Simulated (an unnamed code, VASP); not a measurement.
## Two plane-wave programs on NiO2

Contents of INCAR:

```
SYSTEM = NiO2
PREC     = Accurate       ! precision mode
ENCUT    = 520            ! plane-wave cutoff, eV
EDIFF    = 1E-7           ! SCF threshold, eV
ISMEAR   = -1             ! smearing method
SIGMA    = 0.16           ! smearing width, eV
LREAL    = .False.        ! projectors in reciprocal space
LASPH    = .True.         ! aspherical terms in the spheres
NELM     = 100            ! most SCF steps
ALGO     = Fast           ! electronic algorithm
ISIF     = 2              ! what is computed and relaxed
LWAVE    = .False.        ! write WAVECAR
LCHARG   = .True.         ! write CHGCAR
GGA      = PE             ! functional
LELF     = .True.         ! ELF
LVHAR    = .True.       
NBANDS   = 18             ! bands
```

KPOINTS

```
Automatic mesh
0
Gamma
  12 12 6
  0 0 0
```

File POSCAR:

```
NiO2
1.0
    2.4377000000     -1.4070500000      0.0000000000
    2.4377000000      1.4070500000      0.0000000000
   -1.6073200000      0.0000000000      4.5253100000
Ni O
1 2
Direct
    0.0000000000      0.0000000000      0.0000000000
    0.7380000000      0.7380000000      0.2310000000
    0.2620000000      0.2620000000      0.7690000000
```

Input for the unnamed code:

```yaml
crystal:
  lattice:
    - [2.4377, -1.40705, 0.0]
    - [2.4377, 1.40705, 0.0]
    - [-1.60732, 0.0, 4.52531]
  atoms:
    - { symbol: Ni, position: [0.0, 0.0, 0.0] }
    - { symbol: O, position: [0.738, 0.738, 0.231] }
    - { symbol: O, position: [0.262, 0.262, 0.769] }
basis:
  ecutwfc: 420
kpoints:
  mp_grid: { grid: [12, 12, 6] }
hamiltonian:
  xc: pbe
scf:
  occupations: { method: fermi_dirac, width: 0.16 }
output:
  forces: true
  stress: true
  eigenvalues: true
```

Alike in both runs: task single point; functional PBE; k mesh 12 × 12 × 6; occupations fermi-dirac, width 0.16 eV; no spin polarisation.

|  | VASP | unnamed code |
| --- | --- | --- |
| version | VASP 6.6.1 | unnamed code |
| potentials or method | VASP PAW PBE potentials, release 64 (Ni, O) | scalar-relativistic, plane waves, PAW |
| plane-wave cutoff (eV) | 520 | 420 |
| valence electrons in the cell | 22 | 30 |

VASP gave:

| Quantity | Value |
| --- | --- |
| gap on the k mesh at the Fermi level (eV) | 0.73 |
| least direct gap on the mesh (eV) | 0.83 |
| pressure (GPa) | -9.2 |
| largest component of the traceless stress (GPa) | 5.05 |
| rms of the force components (eV/Å) | 0.787 |

What did the unnamed code give for the same quantities?

gap on the k mesh at the Fermi level (eV): 0.76; least direct gap on the mesh (eV): 0.86; pressure (GPa): -9.8; largest component of the traceless stress (GPa): 4.96; rms of the force components (eV/Å): 0.825.

Atom by atom the forces differ by 0.039 eV/Å (rms over components). With one functional, cell and mesh, what is left measures potentials, basis and numerics. The two sets of potentials don't hold the same shells in valence.

Caveats: forces of over 1 eV/Å show positions far from the minimum, so gaps and moduli don't describe the material at rest. Spin polarisation is off, so any magnetic state and its effect on volume and gap are missing. A k mesh can miss the band edges.

Cost of the runs:

- unnamed code: 17 s of wall time on 1 thread of an Intel Xeon at 2.5 GHz (Skylake/Cascade Lake), started by `dft run input.yaml --threads 1 --pin off --max-ram 2560MiB --backend cpu --events-out ev --progress --plain --runs-dir out`.

Each time is that of a single run on a host shared with other jobs, which can slow it. A time includes anything else that the run computed. The unnamed code was a development build. These times show the scale of the cost.
